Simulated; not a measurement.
**YSn3: single point with PBEsol**

The system is YSn3.

```xyz
4
Lattice="4.7003 0.0000 0.0000 0.0000 4.7003 0.0000 0.0000 0.0000 4.7003" Properties=species:S:1:pos:R:3 pbc="T T T"
Sn   -0.0381    2.3514    2.2933
Sn    2.3109    0.0226    2.3303
Sn    2.3460    2.3462   -0.0242
Y    -0.0090    0.0649    0.0332
```

The cell is a database's computed one.

The cell isn't the ideal one: atoms moved at random, drawn with an rms of 0.05 Å.

* Program: an electronic-structure code
* Task: single point
* Functional: PBEsol
* Potentials or basis: all-electron LAPW, scalar-relativistic
* Cutoff: 172 eV (chosen from the basis error)
* Basis error allowed: 0.001 eV/atom
* k mesh: 6 × 6 × 6
* Occupations: fermi-dirac, width 0.05 eV
* Spin: no spin polarisation

* Pressure: -1.8 GPa
* Largest force: 0.402 eV/Å
* Band gap on the k mesh: none (metal or under the smearing width)
* Loewdin charges: Sn -0.08; Y +0.34 e

Forces in eV/Å, atoms in the order of the input:
```
Sn   0.029  0.177  0.252
Sn   0.071 -0.093  0.113
Sn  -0.060  0.192 -0.074
Y   -0.040 -0.276 -0.290
```

Stress tensor (GPa, compression positive):
```
-1.84 -0.01  0.05
-0.01 -1.79  0.09
 0.05  0.09 -1.79
```

Levels at points of the mesh, in eV from the Fermi level:
| k point | band 44 | band 45 | band 46 | band 47 | band 48 | band 49 | band 50 | band 51 |
| --- | --- | --- | --- | --- | --- | --- | --- | --- |
| (0.00, 0.00, 0.00) | -3.04 | -3.03 | 1.19 | 1.22 | 1.28 | 1.29 | 1.77 | 1.80 |
| (0.00, 0.00, -0.50) | -2.70 | -1.97 | -0.33 | -0.30 | -0.04 | 0.64 | 1.44 | 2.35 |
| (0.00, -0.50, 0.00) | -2.70 | -1.96 | -0.32 | -0.32 | -0.04 | 0.64 | 1.43 | 2.35 |
| (0.00, -0.50, -0.50) | -1.52 | -1.51 | -0.80 | -0.06 | 0.53 | 0.55 | 1.66 | 1.82 |
| (-0.50, 0.00, 0.00) | -2.70 | -1.99 | -0.34 | -0.30 | -0.04 | 0.64 | 1.46 | 2.35 |
| (-0.50, 0.00, -0.50) | -1.51 | -1.51 | -0.80 | -0.07 | 0.53 | 0.54 | 1.64 | 1.81 |
| (-0.50, -0.50, 0.00) | -1.52 | -1.50 | -0.80 | -0.07 | 0.53 | 0.55 | 1.64 | 1.81 |
| (-0.50, -0.50, -0.50) | -3.63 | -3.63 | -3.63 | 0.67 | 2.36 | 2.36 | 3.14 | 3.15 |

Run time: 96 s on 2 threads of Arm Neoverse V2 (shared host), peak memory 0.89 GiB.
